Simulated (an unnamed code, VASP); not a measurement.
**Two plane-wave programs on BP**

Contents of INCAR:

```
PREC = Accurate
ENCUT = 600
EDIFF = 1E-7
ISMEAR = 0
SIGMA = 0.02
LREAL = False
LASPH = True
NELM = 100
ALGO = Normal
ISIF = 3
LWAVE = False
LCHARG = False
GGA = PE
IBRION = 2
NSW = 100
EDIFFG = -0.005
```

File KPOINTS:

```
Automatic mesh
0
Gamma
  12 12 6
```

File POSCAR:

```
BP
1.0
    3.1883156361      0.0000000000      0.0000000000
   -1.5941578181      2.7611623362      0.0000000000
    0.0000000000      0.0000000000      5.2900735300
B P
2 2
Direct
    0.6666666700      0.3333333300      0.5004073400
    0.3333333300      0.6666666700      0.0004073400
    0.6666666700      0.3333333300      0.8745926600
    0.3333333300      0.6666666700      0.3745926600
```

Input for the unnamed code:

```yaml
crystal:
  lattice:
    - [3.1883156361, 0.0, 0.0]
    - [-1.5941578181, 2.7611623362, 0.0]
    - [0.0, 0.0, 5.29007353]
  atoms:
    - { symbol: B, position: [0.66666667, 0.33333333, 0.50040734] }
    - { symbol: B, position: [0.33333333, 0.66666667, 0.00040734] }
    - { symbol: P, position: [0.66666667, 0.33333333, 0.87459266] }
    - { symbol: P, position: [0.33333333, 0.66666667, 0.37459266] }
basis:
  ecutwfc: 420
kpoints:
  mp_grid: { grid: [12, 12, 6] }
hamiltonian:
  xc: pbe
scf:
  occupations: { method: gaussian, width: 0.02 }
output:
  forces: true
  stress: true
  eigenvalues: true
relax:
  adjacent_minimum: "off"
  f_tol: 0.005
  max_steps: 80
  cell: { stress_tol: 0.05 }
```

Measurements of this composition are mostly on another form, of space group No. 216.

Alike in both runs: task relaxation of cell and atoms; functional PBE; k mesh 12 × 12 × 6; occupations gaussian, width 0.02 eV; no spin polarisation.

```csv
,VASP,unnamed code
version,VASP 6.6.1,unnamed code
potentials or method,"VASP PAW PBE potentials, release 64 (B, P)","scalar-relativistic, plane waves, PAW"
plane-wave cutoff (eV),600,420
valence electrons in the cell,16,16
```

|  | VASP | unnamed code | unnamed code less VASP |
| --- | --- | --- | --- |
| gap on the k mesh at the Fermi level, each at its own relaxed structure (eV) | 1.07 | 1.08 | +0.009 |
| relaxed volume (Å³/atom) | 11.75 | 11.76 | +0.015 |
| relaxed cell length with the largest relative difference (Å) | 3.198 | 3.200 | +0.0014 |

A k mesh can miss the band edges. PBE gaps usually lie below the measured ones, often by a third to a half.

Time and hardware:

- unnamed code: 5.8 s of wall time on 4 threads of an Intel Xeon 6975P-C (Granite Rapids), started by `dft run input.yaml --threads 4 --pin off --max-ram 8192MiB --backend cpu --events-out ev --progress --plain --runs-dir out`.

Each time is that of a single run on a shared host, so it is rough. The unnamed code's time covers its whole relaxation, of 6 steps. The unnamed code was a development build.
